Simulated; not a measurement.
Varying the input for CdH₂O₂

The reference input for the program (plane-wave DFT with PAW):

```yaml
crystal:
  lattice:
    - [3.5155259648, 0.0, 0.0]
    - [-1.7577629824, 3.0445347931, 0.0]
    - [0.0, 0.0, 4.64297929]
  atoms:
    - { symbol: Cd, position: [0.0, 0.0, 0.0] }
    - { symbol: H, position: [0.66666667, 0.33333333, 0.55096072] }
    - { symbol: H, position: [0.33333333, 0.66666667, 0.44903928] }
    - { symbol: O, position: [0.66666667, 0.33333333, 0.759372] }
    - { symbol: O, position: [0.33333333, 0.66666667, 0.240628] }
basis:
  ecutwfc: 420
kpoints:
  mp_grid: { grid: [6, 6, 4] }
hamiltonian:
  xc: pbe
scf:
  occupations: { method: gaussian, width: 0.1 }
output:
  forces: true
  stress: true
  eigenvalues: true
```

Command:

```bash
dft run input.yaml --threads 1 --pin off --max-ram 1331MiB --backend cpu --events-out ev --progress --plain --runs-dir out
```

The run converges in 6 SCF iterations on 24 irreducible k-points: pressure 3.51 GPa, largest force 0.245 eV/Å, gap on the sampled k-points 1.76 eV.

Settings here are deliberately varied, not converged. Each trial's input is given as a difference from the reference's; energies are extrapolated to zero smearing where there is one, and pressure is positive in compression. Charged cells sit in a uniform background, and their pressures hang on that convention.

Problem. Trial 1:

```diff
 scf:
+  max_iter: 2
+  convergence: { accept_max_iter: true }
```

What does the program give?

Solution. It warns that the printed bands weren't solved further after the SCF. The run stops unconverged after 2 SCF iterations (the limit was accepted, so it prints numbers of an unconverged density).

Problem. Trial 2:

```diff
 basis:
-  ecutwfc: 420
+  ecutwfc: "14 Ha"
```

What does the program give?

Solution. The run converges in 6 SCF iterations on 24 irreducible k-points: energy 11.7 meV per atom above the reference, pressure 3.50 GPa, largest force 0.250 eV/Å, gap on the sampled k-points 1.75 eV. It warns that the cutoff lies under the recommended one, 420 eV for these potentials.

Problem. Trial 3:

```diff
 hamiltonian:
+  hubbard: { sites: [{ species: Cd, l: d, u: 8.1, j: 1.0 }] }
```

What happens?

Solution. The run converges in 8 SCF iterations on 24 irreducible k-points: pressure 3.86 GPa, largest force 0.225 eV/Å, gap on the sampled k-points 2.01 eV. Under a U the state reached may not be the lowest.

Problem. Trial 4:

```diff
 kpoints:
-  mp_grid: { grid: [6, 6, 4] }
+  mp_grid: { grid: [3, 3, 2], shift: [0.21, 0.95, 0.22] }
 hamiltonian:
-  xc: pbe
+  xc: lda
```

What happens?

Solution. The run converges in 7 SCF iterations on 18 irreducible k-points: pressure -4.17 GPa, largest force 0.892 eV/Å, gap on the sampled k-points 1.97 eV. It warns that the mesh lowers the symmetry.

Problem. Trial 5 (volume scaled):

```diff
 crystal:
   lattice:
-    - [3.5155259648, 0.0, 0.0]
-    - [-1.7577629824, 3.0445347931, 0.0]
-    - [0.0, 0.0, 4.64297929]
+    - [3.6724728487, 0.0, 0.0]
+    - [-1.8362364243, 3.1804547817, 0.0]
+    - [0.0, 0.0, 4.8502601177]
 kpoints:
-  mp_grid: { grid: [6, 6, 4] }
+  mp_grid: { kspacing: 0.67 }
 scf:
-  occupations: { method: gaussian, width: 0.1 }
+  occupations: { method: tetrahedron }
```

What does the program give?

Solution. The run converges in 6 SCF iterations on 6 irreducible k-points: energy 34.1 meV per atom above the reference, pressure -8.38 GPa, largest force 1.553 eV/Å, gap on the sampled k-points 1.42 eV. It warns that the printed bands weren't solved further after the SCF; that forces and stress under tetrahedra may miss the energy's slope.

Problem. Trial 6:

```diff
 basis:
-  ecutwfc: 420
+  ecutwfc: 430
 hamiltonian:
-  xc: pbe
+  xc: lda
 scf:
+  mixing:
+    algorithm: anderson
+    ndim: 4
+    preconditioner: kerker
+    globalisation: backtrack
+  max_iter: 56
+accuracy: medium
```

How does this run end?

Solution. The run converges in 9 SCF iterations on 24 irreducible k-points: pressure -4.23 GPa, largest force 0.902 eV/Å, gap on the sampled k-points 1.56 eV.

Problem. Trial 7:

```diff
+total_charge: 0.1
 basis:
-  ecutwfc: 420
+  ecutwfc: 280
 kpoints:
-  mp_grid: { grid: [6, 6, 4] }
+  mp_grid: { kspacing: 0.97 }
 hamiltonian:
+  hubbard: { sites: [{ species: Cd, l: d, u_eff: 9.8 }] }
 scf:
+  mixing:
+    algorithm: anderson
+    beta: 0.07
+    preconditioner: none
+    globalisation: backtrack
+  max_iter: 77
```

How does this run end?

Solution. The run converges in 13 SCF iterations on 6 irreducible k-points: pressure 3.63 GPa (with the neutralising background of the charged cell), largest force 0.128 eV/Å, no gap. It warns that the cutoff lies under the recommended one, 420 eV for these potentials.

Problem. Trial 8:

```diff
+total_charge: 2
 scf:
+  max_iter: 70
+relax:
+  adjacent_minimum: "off"
+  f_tol: 0.02
+md:
+  timestep: 1.0
+  n_steps: 6
+  ensemble: nvt_nose_hoover
+  temperature: 300
+  initial_velocities: maxwell_boltzmann
+  seed: 91
```

How does this run end?

Solution. The program refuses the input:

```text
Error: YAML parse error: relax, md: an input makes one kind of run: give each of these sections an input of its own (the manual's quickstart, § A run on a saved structure, says how one follows another)
```

Next try, with these keys changed back:

```diff
-relax:
-  adjacent_minimum: "off"
-  f_tol: 0.02
-md:
-  timestep: 1.0
-  n_steps: 6
-  ensemble: nvt_nose_hoover
-  temperature: 300
-  initial_velocities: maxwell_boltzmann
-  seed: 91
```

The run converges in 9 SCF iterations on 24 irreducible k-points: pressure 3.43 GPa (with the neutralising background of the charged cell), largest force 2.674 eV/Å, no gap.

Time and hardware: 9 of the runs behind this (inputs of 5 atoms; 1 unconverged or failed) lasted 1.8 to 6.1 s of wall time each (median 3.7 s), on one thread (processor not recorded). For example: LDA single point (2 runs), 2.5 to 3.7 s each; PBE single point (4 runs), 1.8 to 4.2 s each; PBE+U single point (2 runs), 3.9 to 6.1 s each. The times give a sense of scale, and aren't a controlled comparison. The program was a development build.
